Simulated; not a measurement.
Relaxing chromium (bcc)

All numbers below come from an electronic-structure code, DFT, LDA (PW92), plane waves (420 eV) with PAW, scalar-relativistic. The PAW files were generated under PBE, with cores re-solved for the functional.

k-point mesh 15×15×15, Fermi-Dirac smearing 0.1 eV, no spin polarisation. Cell and atoms relax.

Starting structure:

```yaml
crystal:
  lattice:
    - [-1.44195, 1.44195, 1.44195]
    - [1.44195, -1.44195, 1.44195]
    - [1.44195, 1.44195, -1.44195]
  atoms:
    - { symbol: Cr, position: [0.0, 0.0, 0.0] }
hamiltonian:
  xc: lda
  pseudopotentials:
    kind: paw
    paw:
      Cr: "pseudopotentials/Cr.paw"
basis:
  ecutwfc: 420
  fft_grid_basis: typed
kpoints:
  mp_grid: { grid: [15, 15, 15], shift: [0, 0, 0] }
magnetization:
  spin_polarized: false
scf:
  occupations: { method: fermi_dirac, width: 0.1 }
relax:
  max_steps: 60
  f_tol: 0.01
  cell: {}
```

Task: The pressure at the start is -24.4 GPa. By how much does the volume change?

Result: From 11.99 to 10.84 Å³ per atom, -9.6 %. The final cell has a = 2.788 Å.

Task: How much energy does the relaxation gain?

Result: 95.6 meV per atom.

Spin polarisation is off here; a magnetic state may lie lower.

Time and hardware: a run of the calculation behind this took 3.3 s (wall time) on 4 threads (processor not recorded). The program was a development build.
